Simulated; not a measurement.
## Si under changes of volume

One of the cells (21.259 Å³/atom); the others are scaled copies at fixed shape and fractional positions:

```
Si
1.0
    -3.32544    3.32544    1.92239
     3.32544   -3.32544    1.92239
     3.32544    3.32544   -1.92239
Si
4
Direct
  0.82120 0.17880 0.00000
  0.17880 0.82120 0.00000
  0.82120 0.82120 0.64240
  0.17880 0.17880 0.35760
```

This isn't the form of Si at room conditions, which is diamond.

| Quantity | Value |
| --- | --- |
| Program | unnamed code |
| Functional | r2SCAN |
| Potentials or basis | built-in PAW |
| Cutoff | 500 eV (not typed: the program's choice for these potentials) |
| k mesh | 8 × 8 × 8 |
| Occupations | fermi-dirac, width 0.05 eV |
| Spin | no spin polarisation |

| volume (Å³/atom) | energy over the lowest point (meV/atom) | pressure (GPa) | gap on the mesh (eV) | largest force (eV/Å) |
| --- | --- | --- | --- | --- |
| 19.983 | 24.61 | 6.4 | 0.23 | 0.095 |
| 20.409 | ? | ? | ? | ? |
| 20.834 | 2.71 | 2.0 | 0.37 | 0.030 |
| 21.259 | 0.00 | 0.1 | 0.44 | 0.000 |
| 21.684 | 2.06 | -1.6 | 0.47 | 0.027 |
| 22.109 | 8.42 | -3.2 | 0.47 | 0.054 |
| 22.534 | 18.65 | -4.5 | 0.46 | 0.078 |

Question: What does the run at 20.409 Å³/atom give?

Answer: Energy over the lowest point 10.72 meV/atom; pressure 4.1 GPa; gap on the mesh 0.30 eV; largest force 0.062 eV/Å.

Worked out: A Birch-Murnaghan fit of order 3 (a polynomial in V^(-2/3)) to the other rows has its minimum at 21.28 Å³/atom with B0 = V·E''(V) = 89 GPa and B' = 4.2 at fixed shape and positions, which overstates the stiffness. It gives 10.70 meV/atom at 20.409 Å³/atom, against the run's 10.72, and -dE/dV = 4.1 GPa, against 4.1. A parabola through the other rows of the gap, of slope 3.81 eV per unit of ln V there, gives 0.32 eV, against the run's 0.30.

Energies are extrapolated to zero smearing.

Caveats: the PAW data sets come from PBE, with cores solved anew for the run's functional, which leaves a small shift of forces and pressure.

A mesh can miss the band edges.

Time and hardware: 7 timed runs behind this (r2SCAN single point; inputs of 4 atoms) needed 5.5 to 7.1 s of wall time each (median 6.8 s), on one thread of Intel Xeon at 2.3 GHz. Launch command: `dft run input.yaml --threads 1 --pin off --max-ram 3584MiB --backend cpu --events-out ev --progress --plain --runs-dir out`. The hosts were shared, and the program was a development build.
